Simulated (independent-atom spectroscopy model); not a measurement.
## Electron backscattering and penetration of Hg₂TeSe

Material: Hg₂TeSe, density 7.735 g/cm³ (from a DFT-relaxed cell). Simulated by single-scattering Monte Carlo in a thick homogeneous target (6000 tracks per energy, so values carry statistical noise): Dirac partial-wave elastic cross sections of free atoms and continuous slowing down by the Joy-Luo formula, without straggling or secondary electrons. Tracks are followed down to 3 % of the beam energy or 100 eV, whichever is larger.

Beam tilt 0° from the normal.

```
beam (keV)  backscatter coefficient  mean exit energy / beam energy  depth holding 99 % of tracks (nm)  median deposition depth (nm)  radius holding 90 % of exits (nm)
         3                     0.42                            0.74                                 84                            23                                 36
         7                     0.44                            0.75                                270                            75                                130
        15                     0.46                            0.76                                830                           240                                410
```

Run: 0.75 s of CPU time on 1 thread of Intel(R) Xeon(R) Processor @ 2.60GHz (shared host), peak memory 0.87 GiB.
